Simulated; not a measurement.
# Calculated ¹⁷O NMR of the central transition for K2MgH8C2O10

Cell: a computed structure from the Materials Project (it need not be an observed phase).

```yaml
crystal:
  lattice:
    - [6.94822, 0.00000, 0.00000]
    - [0.00000, 6.26948, 0.00000]
    - [-4.87818, 0.00000, 11.24649]
  atoms:
    - { symbol: K, position: [0.23343, 0.85127, 0.81740] }
    - { symbol: K, position: [0.76657, 0.35127, 0.68260] }
    - { symbol: K, position: [0.23343, 0.64873, 0.31740] }
    - { symbol: K, position: [0.76657, 0.14873, 0.18260] }
    - { symbol: Mg, position: [0.00000, 0.50000, 0.00000] }
    - { symbol: Mg, position: [0.00000, 0.00000, 0.50000] }
    - { symbol: H, position: [0.69762, 0.17620, 0.92312] }
    - { symbol: H, position: [0.20838, 0.19944, 0.97842] }
    - { symbol: H, position: [0.57602, 0.39561, 0.88660] }
    - { symbol: H, position: [0.19605, 0.34159, 0.86217] }
    - { symbol: H, position: [0.42398, 0.89561, 0.61340] }
    - { symbol: H, position: [0.80395, 0.84159, 0.63783] }
    - { symbol: H, position: [0.30238, 0.67620, 0.57688] }
    - { symbol: H, position: [0.79162, 0.69944, 0.52158] }
    - { symbol: H, position: [0.20838, 0.30057, 0.47842] }
    - { symbol: H, position: [0.69762, 0.32380, 0.42312] }
    - { symbol: H, position: [0.19605, 0.15841, 0.36217] }
    - { symbol: H, position: [0.57602, 0.10439, 0.38660] }
    - { symbol: H, position: [0.80395, 0.65841, 0.13783] }
    - { symbol: H, position: [0.42398, 0.60439, 0.11340] }
    - { symbol: H, position: [0.79162, 0.80056, 0.02158] }
    - { symbol: H, position: [0.30238, 0.82380, 0.07688] }
    - { symbol: C, position: [0.74336, 0.84949, 0.82409] }
    - { symbol: C, position: [0.25664, 0.34949, 0.67591] }
    - { symbol: C, position: [0.74336, 0.65051, 0.32409] }
    - { symbol: C, position: [0.25664, 0.15051, 0.17591] }
    - { symbol: O, position: [0.71006, 0.33322, 0.94347] }
    - { symbol: O, position: [0.66884, 0.91925, 0.90010] }
    - { symbol: O, position: [0.11090, 0.28325, 0.90573] }
    - { symbol: O, position: [0.87804, 0.69423, 0.85238] }
    - { symbol: O, position: [0.31764, 0.43723, 0.78061] }
    - { symbol: O, position: [0.68236, 0.93723, 0.71939] }
    - { symbol: O, position: [0.12196, 0.19423, 0.64762] }
    - { symbol: O, position: [0.33116, 0.41925, 0.59990] }
    - { symbol: O, position: [0.28994, 0.83322, 0.55653] }
    - { symbol: O, position: [0.88910, 0.78325, 0.59427] }
    - { symbol: O, position: [0.11090, 0.21675, 0.40573] }
    - { symbol: O, position: [0.71006, 0.16678, 0.44347] }
    - { symbol: O, position: [0.66884, 0.58075, 0.40010] }
    - { symbol: O, position: [0.87804, 0.80577, 0.35239] }
    - { symbol: O, position: [0.31764, 0.06277, 0.28061] }
    - { symbol: O, position: [0.68236, 0.56277, 0.21939] }
    - { symbol: O, position: [0.12196, 0.30577, 0.14761] }
    - { symbol: O, position: [0.88910, 0.71675, 0.09427] }
    - { symbol: O, position: [0.33116, 0.08075, 0.09990] }
    - { symbol: O, position: [0.28994, 0.66678, 0.05653] }
```

Sites (sets of like atoms) are named by element and the number of their first atom in this list.

Method: Kohn–Sham DFT, PBE, plane waves and PAW, scalar-relativistic, 420 eV cutoff, Γ-centred 3×4×2 k-points, Fermi–Dirac smearing 0.02 eV.

¹⁷O has I = 5/2 and Q = -25.58 mb (Pyykkö 2018); at 14.1 T its Larmor frequency is ν₀ = 81.4 MHz. Only the quadrupole interaction is simulated: positions count from each site's isotropic chemical shift, and J coupling is left out, as are shift anisotropy and dipolar coupling, which fast spinning averages.

Question: Give C_Q, η, the quadrupolar product P_Q = |C_Q|(1 + η²/3)^½, the second-order isotropic shift and the breadth of the pattern (fast magic-angle spinning) for each O site.

Answer: 

```csv
site,first shell,C_Q (MHz),η,P_Q (MHz),δ_QIS (ppm),breadth (kHz)
O27,"2 H at 0.99–1.01 Å, 1 Mg at 2.13 Å; also 1 K at 3.03 Å",7.71,0.76,8.43,-64.3,11.9
O28,"1 C at 1.31 Å; also 2 H at 1.58–1.63 Å, 1 K at 2.81 Å",-7.38,0.76,8.06,-58.8,10.9
O29,"2 H at 1.01–1.02 Å, 1 Mg at 2.12 Å; also 2 K at 2.86–3.16 Å",6.56,0.93,7.44,-50.1,9.05
O30,"1 C at 1.30 Å, 1 Mg at 2.06 Å, angle 133°; also 2 K at 2.84–2.88 Å",-7.65,0.88,8.57,-66.5,12.1
O31,"1 C at 1.30 Å; also 2 H at 1.66–1.77 Å, 1 K at 2.74 Å",-7.44,0.89,8.37,-63.5,11.5
```

δ_QIS = −(ν_Q²/30ν₀²)[I(I+1) − 3/4](1 + η²/3) × 10⁶ ppm with ν_Q = 3|C_Q|/[2I(2I−1)]; it falls as 1/B₀² in ppm, and the breadth as 1/B₀ in kHz.

The broadest static pattern spans 40 kHz. The table holds for spinning faster than that; slower spinning leaves sidebands.

The largest force is 0.4 eV/Å, so the atoms aren't at the calculated equilibrium and relaxing them would move these values.

The run behind this (46 atoms in its input) took 90 s on one thread of Arm Neoverse V2. Launch command: `dft run input.yaml --threads 1 --pin off --max-ram 3072MiB --backend cpu --events-out ev --progress --plain --runs-dir out`. The host was shared with other jobs. The program was a development build.
